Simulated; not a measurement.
## CuO (Tenorite) under changes of volume

One of the cells (10.163 Å³/atom); the others are scaled copies at fixed shape and fractional positions:

```
CELL_PARAMETERS angstrom
2.34465 -1.71340 0.00000
2.34465 1.71340 0.00000
-0.86055 0.00000 5.05944
ATOMIC_POSITIONS crystal
Cu 0.49680 0.00320 0.50000
Cu 0.00320 0.49680 0.00000
O 0.40560 0.57140 0.75370
O 0.57140 0.40560 0.25370
```

```yaml
Program: an electronic-structure code
Functional: PBE
Potentials_or_basis: all-electron LAPW, scalar-relativistic
Cutoff: 461 eV (chosen from the basis error)
Basis_error_allowed: 0.001 eV/atom
k_mesh: 10 × 10 × 5
Occupations: fermi-dirac, width 0.05 eV
Spin: no spin polarisation
```

```csv
volume (Å³/atom),energy over the lowest point (meV/atom),pressure (GPa),largest force (eV/Å)
9.553,?,?,?
9.756,30.02,14.0,0.890
9.959,15.10,9.6,0.822
10.163,5.49,5.7,0.760
10.366,0.62,2.1,0.723
10.569,0.00,-1.0,0.713
10.772,3.19,-3.9,0.709
```

Question: What does the run at 9.553 Å³/atom give?

Answer: Energy over the lowest point 50.87 meV/atom; pressure 19.0 GPa; largest force 0.962 eV/Å.

Worked out: A Birch-Murnaghan fit of order 3 (a polynomial in V^(-2/3)) to the other rows has its minimum at 10.50 Å³/atom with B0 = V·E''(V) = 161 GPa and B' = 4.7 at fixed shape and positions, which overstates the stiffness. It gives 50.83 meV/atom at 9.553 Å³/atom, against the run's 50.87, and -dE/dV = 18.9 GPa, against 19.0.

Energies are extrapolated to zero smearing.

Caveats: the run has no spin polarisation.

Time and hardware: 7 timed runs behind this (PBE single point; inputs of 4 atoms) took 79 to 86 s of wall time each (median 85 s), on 2 threads of Arm Neoverse V2. Launch command: `dft run input.yaml --threads 2 --pin off --max-ram 6144MiB --backend cpu --events-out ev --progress --plain --runs-dir out`. The hosts were shared, so the times are rough. The program was a development build.
